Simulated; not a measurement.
Level of theory: DFT PBE, scalar-relativistic, plane waves, PAW.

Levels along Γ–X–M–Γ–R–X | R–M–X1, in eV from the Fermi level, sorted by energy at each point. Points in fractions of the primitive reciprocal vectors: Γ (0.000 0.000 0.000), X (0.000 0.500 0.000), M (0.500 0.500 0.000), R (0.500 0.500 0.500), X1 (0.500 0.000 0.000).
```
point  k (1/Å, with 2π)  band 60  band 61  band 62  band 63  band 64  band 65  band 66
    Γ             0.000    -0.66    -0.07    -0.07    -0.07     1.76     1.76     1.76
    -             0.097    -0.64    -0.15    -0.08     0.04     1.51     1.69     1.93
    -             0.194    -0.56    -0.21    -0.11     0.24     1.28     1.53     1.92
    -             0.290    -0.53    -0.27    -0.16     0.55     1.10     1.36     1.73
    -             0.387    -0.54    -0.30    -0.23     0.81     0.98     1.21     1.43
    -             0.484    -0.55    -0.34    -0.30     0.86     0.92     1.08     1.21
    -             0.581    -0.56    -0.38    -0.36     0.86     0.91     0.97     1.06
    X             0.678    -0.56    -0.39    -0.39     0.90     0.90     0.96     0.96
    -             0.775    -0.56    -0.39    -0.39     0.94     0.94     1.01     1.01
    -             0.872    -0.59    -0.37    -0.37     0.90     0.90     1.27     1.27
    -             0.968    -0.65    -0.31    -0.31     0.83     0.83     1.62     1.62
    -             1.065    -0.72    -0.24    -0.24     0.73     0.73     1.74     1.74
    -             1.162    -0.78    -0.15    -0.15     0.58     0.58     1.58     1.58
    -             1.259    -0.82    -0.06    -0.06     0.42     0.42     1.45     1.45
    M             1.356    -0.84     0.00     0.00     0.33     0.33     1.41     1.41
    -             1.493    -0.81    -0.15    -0.04     0.37     0.56     1.41     1.61
    -             1.629    -0.71    -0.33    -0.12     0.47     0.89     1.41     1.97
    -             1.766    -0.60    -0.42    -0.15     0.59     1.03     1.45     1.88
    -             1.903    -0.55    -0.37    -0.11     0.54     1.03     1.38     1.78
    -             2.040    -0.55    -0.27    -0.05     0.28     1.17     1.30     2.01
    -             2.177    -0.61    -0.18    -0.06     0.07     1.40     1.60     2.00
    Γ             2.314    -0.66    -0.07    -0.07    -0.07     1.76     1.76     1.76
    -             2.482    -0.59    -0.20    -0.05     0.10     1.32     1.52     2.06
    -             2.650    -0.55    -0.28    -0.03     0.29     0.97     1.20     1.95
    -             2.817    -0.59    -0.41    -0.09     0.41     0.94     1.23     2.25
    -             2.985    -0.74    -0.41    -0.18     0.30     0.88     1.37     2.14
    -             3.153    -0.85    -0.35    -0.24     0.13     0.33     2.15     2.82
    -             3.321    -0.95    -0.30    -0.27    -0.06    -0.01     3.26     3.59
    R             3.488    -0.96    -0.21    -0.21    -0.21    -0.21     4.39     4.39
    -             3.625    -0.95    -0.28    -0.28    -0.07    -0.07     3.59     3.59
    -             3.762    -0.91    -0.29    -0.29     0.12     0.12     2.73     2.73
    -             3.899    -0.84    -0.30    -0.30     0.37     0.37     2.00     2.00
    -             4.036    -0.74    -0.32    -0.32     0.71     0.71     1.49     1.49
    -             4.173    -0.65    -0.36    -0.36     0.96     0.96     1.27     1.27
    -             4.310    -0.58    -0.39    -0.39     0.90     0.90     1.11     1.11
    X             4.447    -0.56    -0.39    -0.39     0.90     0.90     0.96     0.96
    R             4.447    -0.96    -0.21    -0.21    -0.21    -0.21     4.39     4.39
    -             4.544    -0.96    -0.26    -0.26    -0.12    -0.12     3.85     3.85
    -             4.641    -0.94    -0.27    -0.27    -0.01    -0.01     3.22     3.22
    -             4.737    -0.91    -0.25    -0.25     0.10     0.10     2.62     2.62
    -             4.834    -0.88    -0.20    -0.20     0.20     0.20     2.10     2.10
    -             4.931    -0.86    -0.12    -0.12     0.27     0.27     1.72     1.72
    -             5.028    -0.84    -0.04    -0.04     0.32     0.32     1.49     1.49
    M             5.125    -0.84     0.00     0.00     0.33     0.33     1.41     1.41
    -             5.222    -0.83    -0.07    -0.07     0.40     0.40     1.48     1.48
    -             5.318    -0.80    -0.18    -0.18     0.52     0.52     1.66     1.66
    -             5.415    -0.74    -0.28    -0.28     0.63     0.63     1.89     1.89
    -             5.512    -0.68    -0.34    -0.34     0.71     0.71     1.74     1.74
    -             5.609    -0.61    -0.39    -0.39     0.78     0.78     1.37     1.37
    -             5.706    -0.57    -0.40    -0.40     0.84     0.84     1.09     1.09
   X1             5.803    -0.56    -0.39    -0.39     0.90     0.90     0.96     0.96
```

The cell has space group P2_13, 8 atoms and 124 electrons in the valence of the PAW potentials, and holds 2 elements, among them Ge; it is relaxed at this level.

Cutoff 420 eV, k mesh 8×8×8. No spin polarisation.

Q: Which material gives these bands?

A: CoGe, conventional cell a = 4.635 Å (cubic). Other compounds weren't ruled out.

Spin polarisation was left out, and a magnetic state may lie lower.

It was relaxed from a Materials Project cell.

Wall time of the runs with 8 atoms in the input, where recorded: PBE cell relaxation, 3.8 min; PBE single point, 8.3 min. They ran on one thread of Intel Xeon at 2.5 GHz (Skylake/Cascade Lake). Launch command: `dft run input.yaml --threads 1 --pin off --max-ram 2560MiB --backend cpu --events-out ev --progress --plain --runs-dir out`. The times give a sense of scale, and aren't a controlled comparison. The hosts were shared, so the times are rough. The program was a development build.
